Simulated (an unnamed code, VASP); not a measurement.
## Two plane-wave programs on VH2

```xyz
3
Lattice="0.0000 2.1355 2.1355 2.1355 0.0000 2.1355 2.1355 2.1355 0.0000" Properties=species:S:1:pos:R:3 pbc="T T T"
V     0.0000    0.0000    0.0000
H     3.2032    3.2032    3.2032
H     1.0677    1.0677    1.0677
```

Alike in both runs: task single point; functional PBE; k mesh 11 × 11 × 11; occupations gaussian, width 0.02 eV; collinear spin, ferromagnetic start.

|  | VASP | unnamed code |
| --- | --- | --- |
| version | VASP 6.6.1 | unnamed code |
| potentials or method | VASP PAW PBE potentials, release 64 (V_sv, H) | unnamed-code PAW |
| plane-wave cutoff (eV) | 520 | 420 |
| valence electrons in the cell | 15 | 15 |

VASP gave:

| Quantity | Value |
| --- | --- |
| gap on the k mesh at the Fermi level (eV) | none |
| pressure (GPa) | -6.9 |
| net moment per atom (μB) | 0.04 |
| size of the moment on the site where the two differ most (μB) | 0.10 |

Estimate the unnamed code's values.

gap on the k mesh at the Fermi level (eV): none; pressure (GPa): -6.9; net moment per atom (μB): 0.04; size of the moment on the site where the two differ most (μB): 0.08.

Site moments also hang on the region over which each program counts them. A gap of «none» marks a metal or a gap that the smearing closes. The functional is the same, so the differences come from potentials, cutoffs and numerics.

Caveats: the pressure holds a Pulay correction of +0.3 GPa for the finite cutoff (unnamed code); the starting moments weren't kept (unnamed code).

How long it took:

- unnamed code: 1.3 s of wall time on 2 threads of an Arm Neoverse V2, started by `dft run input.yaml --threads 2 --pin off --max-ram 5632MiB --backend cpu --events-out ev --progress --plain --runs-dir out`.

Each run was timed once on a host shared with other jobs, which can slow it. A time includes anything else that the run computed. The unnamed code was a development build.
